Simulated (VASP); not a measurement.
# BaO (P6_3/mmc) in VASP: a series of runs

Runs on BaO. Level: PBE. Tasks: single point.

Program: VASP 6.6.1. These are calculated values, not measurements. Logs are shortened: lines on timing, memory, paths and dates and some standing lists are left out, and cuts for length are marked.

### 1 The crystal as given

The structure is hexagonal, space group P6_3/mmc (No. 194). Conventional cell: a = 3.813 Å, b = 3.813 Å, c = 6.643 Å, α = 90.00°, β = 90.00°, γ = 120.00°. Around Ba (site symmetry -6m2) lie 6 O at 2.76 Å. O (site symmetry -3m) is surrounded by 6 Ba at 2.76 Å.

The cell comes from a database or a generator and needn't be the stable form of this composition.

### 2 Single point, PBE

Contents of INCAR:

```
SYSTEM = BaO
ALGO     = Normal         ! electronic algorithm
EDIFF    = 1E-6           ! SCF threshold, eV
ENCUT    = 520            ! plane-wave cutoff, eV
GGA      = PE             ! functional
ISIF     = 2              ! what is computed and relaxed
ISMEAR   = 0              ! smearing method
LASPH    = .TRUE.         ! aspherical terms in the spheres
LCHARG   = .FALSE.        ! write CHGCAR
LREAL    = .FALSE.        ! projectors in reciprocal space
LWAVE    = .FALSE.        ! write WAVECAR
NBANDS   = 24             ! bands
NELM     = 60             ! most SCF steps
PREC     = Accurate       ! precision mode
SIGMA    = 0.02           ! smearing width, eV
```

Contents of KPOINTS:

```
k-points
0
G
  9 9 4
  0 0 0
```

Contents of POSCAR:

```
BaO
1.0
    3.8127358890      0.0000000000      0.0000000000
   -1.9063679445      3.3019261378      0.0000000000
    0.0000000000      0.0000000000      6.6432553984
Ba O
2 2
Direct
    0.3333333333      0.6666666667      0.2500000000
    0.6666666667      0.3333333333      0.7500000000
    0.0000000000      0.0000000000      0.5000000000
    0.0000000000      0.0000000000      0.0000000000
```

Potentials or basis: VASP PAW PBE potentials, release 64 (Ba_sv, O).

Command:

```
cat potpaw_PBE.64/Ba_sv/POTCAR potpaw_PBE.64/O/POTCAR > POTCAR
mpirun -np 1 vasp_std > vasp.out
```

OUTCAR:

```text
SYSTEM = BaO
   EDIFF = 1E-6
   ENCUT = 520
   GGA = PE
   ISIF = 2
   ISMEAR = 0
   LASPH = .TRUE.
   LREAL = .FALSE.
   NELM = 60
   PREC = Accurate

 ion  position               nearest neighbor table
   1  0.333  0.667  0.250-   3 2.76   4 2.76   3 2.76   4 2.76   3 2.76   4 2.76   2 3.98   2 3.98
                             2 3.98   2 3.98   2 3.98   2 3.98
   2  0.667  0.333  0.750-   3 2.76   4 2.76   3 2.76   4 2.76   3 2.76   4 2.76   1 3.98   1 3.98
                             1 3.98   1 3.98   1 3.98   1 3.98
   3  0.000  0.000  0.500-   1 2.76   2 2.76   2 2.76   1 2.76   2 2.76   1 2.76
   4  0.000  0.000  0.000-   1 2.76   2 2.76   2 2.76   1 2.76   2 2.76   1 2.76

  LATTYP: Found a hexagonal cell.
 ALAT       =     3.8127358890
 C/A-ratio  =     1.7423854135

  Lattice vectors:

 A1 = (   3.8127358890,   0.0000000000,   0.0000000000)
 A2 = (  -1.9063679445,   3.3019261378,   0.0000000000)
 A3 = (   0.0000000000,   0.0000000000,   6.6432553984)

Analysis of symmetry for initial positions (statically):
=====================================================================
 Subroutine PRICEL returns:
 Original cell was already a primitive cell.

 Routine SETGRP: Setting up the symmetry group for a
 hexagonal supercell.

 Subroutine GETGRP returns: Found 24 space group operations
 (whereof 12 operations were pure point group operations)
 out of a pool of 24 trial point group operations.

The static configuration has the point symmetry D_3d.
 The point group associated with its full space group is D_6h.

Analysis of symmetry for dynamics (positions and initial velocities):
=====================================================================
 Subroutine PRICEL returns:
 Original cell was already a primitive cell.

 Routine SETGRP: Setting up the symmetry group for a
 hexagonal supercell.

 Subroutine GETGRP returns: Found 24 space group operations
 (whereof 12 operations were pure point group operations)
 out of a pool of 24 trial point group operations.

The dynamic configuration has the point symmetry D_3d.
 The point group associated with its full space group is D_6h.

 Subroutine INISYM returns: Found 24 space group operations
 (whereof 12 operations are pure point group operations),
 and found     1 'primitive' translations

----------------------------------------------------------------------------------------

                                     Primitive cell

  volume of cell :      83.6344

  direct lattice vectors                    reciprocal lattice vectors
     3.812735889  0.000000000  0.000000000     0.262278854  0.151426767  0.000000000
    -1.906367944  3.301926138  0.000000000     0.000000000  0.302853534  0.000000000
     0.000000000  0.000000000  6.643255398     0.000000000  0.000000000  0.150528610

  length of vectors
     3.812735889  3.812735889  6.643255398     0.302853534  0.302853534  0.150528610

  position of ions in fractional coordinates (direct lattice)
     0.333333333  0.666666667  0.250000000
     0.666666667  0.333333333  0.750000000
     0.000000000  0.000000000  0.500000000
     0.000000000  0.000000000  0.000000000

  ion indices of the primitive-cell ions
   primitive index   ion index
                 1           1
                 2           2
                 3           3
                 4           4

----------------------------------------------------------------------------------------

 KPOINTS: k-points

Automatic generation of k-mesh.
 Grid dimensions read from file:
 generate k-points for:    9    9    4

 Generating k-lattice:

  Cartesian coordinates                     Fractional coordinates (reciprocal lattice)
     0.029142095  0.016825196  0.000000000     0.111111111 -0.000000000  0.000000000
     0.000000000  0.033650393  0.000000000     0.000000000  0.111111111  0.000000000
     0.000000000  0.000000000  0.037632152     0.000000000  0.000000000  0.250000000

  Length of vectors
     0.033650393  0.033650393  0.037632152

  Shift w.r.t. Gamma in fractional coordinates (k-lattice)
     0.000000000  0.000000000  0.000000000

 Subroutine IBZKPT returns following result:
 ===========================================

 Found     36 irreducible k-points:

 Following reciprocal coordinates:
            Coordinates               Weight
  0.000000  0.000000  0.000000      1.000000
  0.111111  0.000000  0.000000      6.000000
  0.222222  0.000000  0.000000      6.000000
  0.333333  0.000000  0.000000      6.000000
  0.444444  0.000000  0.000000      6.000000
  0.111111  0.111111  0.000000      6.000000
[... 16 lines left out ...]
  0.333333  0.222222  0.250000     24.000000
  0.333333  0.333333  0.250000      4.000000
 [... further k-points ...]
   k-points           NKPTS =     36   k-points in BZ     NKDIM =     36   number of bands    NBANDS=     24
   number of dos      NEDOS =    301   number of ions     NIONS =      4
   total plane-waves  NPLWV =  39200
   dimension x,y,z NGX =    28 NGY =   28 NGZ =   50
   dimension x,y,z NGXF=    56 NGYF=   56 NGZF=  100
   ions per type =               2   2
   NGX,Y,Z   is equivalent  to a cutoff of  12.21, 12.21, 12.51 a.u.
   NGXF,Y,Z  is equivalent  to a cutoff of  24.42, 24.42, 25.02 a.u.
 SYSTEM =  BaO
   PREC   = accura    normal or accurate (medium, high low for compatibility)
   ISTART =      0    job   : 0-new  1-cont  2-samecut
   ICHARG =      2    charge: 1-file 2-atom 10-const
   ISPIN  =      1    spin polarized calculation?
   LNONCOLLINEAR =      F non collinear calculations
   LSORBIT =      F    spin-orbit coupling
   LASPH  =      T    aspherical Exc in radial PAW
   ENCUT  =  520.0 eV  38.22 Ry    6.18 a.u.   7.09  7.09 12.35*2*pi/ulx,y,z
   NELM   =     60;   NELMIN=  2; NELMDL= -5     # of ELM steps
   EDIFF  = 0.1E-05   stopping-criterion for ELM
   LREAL  =      F    real-space projection
   EDIFFG = 0.1E-04   stopping-criterion for IOM
   NSW    =      0    number of steps for IOM
   IBRION =     -1    ionic relax: 0-MD 1-quasi-New 2-CG
   NFREE  =      0    steps in history (QN), initial steepest desc. (CG)
   ISIF   =      2    stress and relaxation
   ISYM   =      2    0-nonsym 1-usesym 2-fastsym
   POTIM  = 0.5000    time-step for ionic-motion
   TEBEG  =    0.0;   TEEND  =   0.0 temperature during run
   PSTRESS=    0.0 pullay stress
   NELECT =      32.0000    total number of electrons
   NUPDOWN=      -1.0000    fix difference up-down
   EMIN   =  10.00;   EMAX   =-10.00  energy-range for DOS
   EFERMI =   0.00;   METHOD = LEGACY
   ISMEAR =     0;   SIGMA  =   0.02  broadening in eV -4-tet -1-fermi 0-gaus
   EFERMI_NEDOS =   21; number of points for ismear=-14 and -15
   IALGO  =     38    algorithm
   IMIX   =      4    mixing-type and parameters
     AMIX     =   0.40;   BMIX     =  1.00
     AMIX_MAG =   1.60;   BMIX_MAG =  1.00
  volume/ion in A,a.u.               =      20.91       141.10
  Fermi-wavevector in a.u.,A,eV,Ry     =   1.188493  2.245925 19.218429  1.412515
  Thomas-Fermi vector in A             =   2.324621
   LORBIT       =      0    0 simple, 1 ext, 2 COOP (PROOUT), +10 PAW based schemes
   GGA     = PE    functional components
   LHFCALC =     F    Hartree Fock is set to
   AEXX    =    0.0000 exact exchange contribution
   IVDW    =     0    specifies the selected vdW correction
   LEPSILON=     F    determine dielectric tensor
   LRPA    =     F    only Hartree local field effects (RPA)
 non-spin polarized calculation
 Gauss-broadening in eV      SIGMA  =   0.02
  energy-cutoff  :      520.00
  volume of cell :       83.63
 maximum number of plane-waves:      2277
   NGX = 15   NGY = 15   NGZ = 25

 number of electron      32.0000006 magnetization

 Free energy of the ion-electron system (eV)
  ---------------------------------------------------
  ext. energy  EPLUGINS =         0.00000000
  ---------------------------------------------------
  free energy    TOTEN  =       -23.50231796 eV

  energy without entropy =      -23.50231796  energy(sigma->0) =      -23.50231796

 E-fermi :   2.2096     XC(G=0):  -9.7037

 val. band max:        2.0632562478   @ k =   0.0000   0.0000   0.0000
 cond. band min:       4.4837314201   @ k =   0.4444   0.0000   0.0000
 fundamental gap:      2.4204751724
 Fermi energy:         2.2095564735

 k-point     1 :       0.0000    0.0000    0.0000
  band No.  band energies     occupation
      1     -23.9872      2.00000
      2     -23.7652      2.00000
      3     -13.8012      2.00000
      4     -13.0637      2.00000
      5      -8.5147      2.00000
      6      -8.5001      2.00000
[... 16 lines left out ...]
     23       8.3815      0.00000
     24       9.0973      0.00000

 k-point     2 :       0.1111    0.0000    0.0000
  band No.  band energies     occupation
      1     -23.9570      2.00000
      2     -23.7477      2.00000
      3     -13.7421      2.00000
      4     -13.1410      2.00000
      5      -8.7094      2.00000
      6      -8.5808      2.00000
[... 16 lines left out ...]
     23       8.5733      0.00000
     24       8.7902      0.00000

 k-point     3 :       0.2222    0.0000    0.0000
  band No.  band energies     occupation
      1     -23.8774      2.00000
      2     -23.7041      2.00000
      3     -13.5831      2.00000
      4     -13.3395      2.00000
      5      -9.1485      2.00000
      6      -8.7538      2.00000
[... 16 lines left out ...]
     23       9.0680      0.00000
     24       9.1993      0.00000
[... 514 lines left out ...]
 k-point    23 :       0.3333    0.2222    0.2500
  band No.  band energies     occupation
      1     -23.6650      2.00000
      2     -23.6344      2.00000
      3     -13.6866      2.00000
      4     -13.2775      2.00000
      5      -9.6374      2.00000
      6      -9.5235      2.00000
[... 16 lines left out ...]
     23      10.1808      0.00000
     24      10.7258      0.00000

 k-point    24 :       0.3333    0.3333    0.2500
  band No.  band energies     occupation
      1     -23.6368      2.00000
      2     -23.6368      2.00000
      3     -13.7066      2.00000
      4     -13.2495      2.00000
      5      -9.6382      2.00000
      6      -9.6382      2.00000
[... 16 lines left out ...]
     23      10.7261      0.00000
     24      10.8520      0.00000

 [... further k-points ...]

------------------------ aborting loop because EDIFF is reached ----------------------------------------

  FORCE on cell =-STRESS in cart. coord.  units (eV):
  Direction    XX          YY          ZZ          XY          YZ          ZX
  --------------------------------------------------------------------------------------
  -------------------------------------------------------------------------------------
  Total        0.9085058      0.9085058      0.8462131      0.0000000     -0.0000000      0.0000000
  in kB       17.4041675     17.4041675     16.2108310      0.0000000     -0.0000000      0.0000000
  external PRESSURE =      17.0063887 kB  Pullay stress =       0.0000000 kB

 VOLUME and BASIS-vectors are now :
 -----------------------------------------------------------------------------
  energy-cutoff  :      520.00
  volume of cell :       83.63
      direct lattice vectors                 reciprocal lattice vectors
     3.812735889  0.000000000  0.000000000     0.262278854  0.151426767  0.000000000
    -1.906367944  3.301926138  0.000000000     0.000000000  0.302853534  0.000000000
     0.000000000  0.000000000  6.643255398     0.000000000  0.000000000  0.150528610

 POSITION                                       TOTAL-FORCE (eV/Angst)
 -----------------------------------------------------------------------------------
     -0.00000      2.20128      1.66081         0.000000      0.000000      0.000000
      1.90637      1.10064      4.98244        -0.000000      0.000000      0.000000
      0.00000      0.00000      3.32163         0.000000      0.000000      0.000000
      0.00000      0.00000      0.00000        -0.000000      0.000000      0.000000
 -----------------------------------------------------------------------------------
    total drift:                               -0.000000      0.000000     -0.000000

  FREE ENERGIE OF THE ION-ELECTRON SYSTEM (eV)
  ---------------------------------------------------
  free  energy   TOTEN  =       -23.5023179594 eV

  energy  without entropy=      -23.5023179594  energy(sigma->0) =      -23.50231796
```

Run time: 55 s. Hardware: 1 thread of Intel Xeon Platinum 8259CL at 2.50GHz (Skylake/Cascade Lake), shared host; peak memory 0.22 GiB.

What came out:

- Free energy: -23.5023 eV
- Pressure: 1.7 GPa
- Band gap on the k mesh: 2.42 eV, indirect (least direct gap 2.50 eV)

Levels at points of the mesh, in eV from the valence-band top:
```csv
k point,band 13,band 14,band 15,band 16,band 17,band 18,band 19,band 20
"(0.00, 0.00, 0.00)",-1.01,-0.87,-0.87,0.00,3.17,3.94,4.10,5.12
"(0.00, 0.00, 0.50)",-0.97,-0.97,-0.97,-0.97,4.06,4.06,5.56,5.56
```

Caveat: spin-orbit coupling is left out, which moves the levels of the heavy elements; an odd mesh through Γ misses points on the zone boundary, where band edges often lie.

### 3 Single point, PBE

Contents of INCAR:

```
ALGO = Normal
EDIFF = 1E-6
ENCUT = 520
GGA = PE
ISIF = 2
ISMEAR = 0
LASPH = True
LCHARG = False
LREAL = False
LWAVE = False
NBANDS = 24
NELM = 80
PREC = Accurate
SIGMA = 0.05
```

Contents of KPOINTS:

```
k-points
0
Gamma
  9 9 4
```

POSCAR is that of step 2.

Potentials or basis: VASP PAW PBE potentials, release 64 (Ba_sv, O).

Command:

```
cat potpaw_PBE.64/Ba_sv/POTCAR potpaw_PBE.64/O/POTCAR > POTCAR
mpirun -np 1 vasp_std > vasp.out
```

It took 62 s on 1 thread of Intel Xeon Platinum 8259CL at 2.50GHz (Skylake/Cascade Lake), shared host; peak memory 0.22 GiB.

Results (log left out):

| Quantity | Value |
| --- | --- |
| Free energy | -23.5023 eV |
| Pressure | 1.7 GPa |
| Band gap on the k mesh | 2.42 eV, indirect (least direct gap 2.50 eV) |

Stress tensor (GPa, compression positive):
```
1.74 0.00 0.00
0.00 1.74 0.00
0.00 0.00 1.62
```

Levels at points of the mesh, in eV from the valence-band top:
```csv
k point,band 13,band 14,band 15,band 16,band 17,band 18,band 19,band 20
"(0.00, 0.00, 0.00)",-1.01,-0.87,-0.87,0.00,3.17,3.94,4.10,5.12
"(0.00, 0.00, 0.50)",-0.97,-0.97,-0.97,-0.97,4.06,4.06,5.56,5.56
```

Caveat: spin-orbit coupling is left out, which moves the levels of the heavy elements; an odd mesh through Γ misses points on the zone boundary, where band edges often lie.
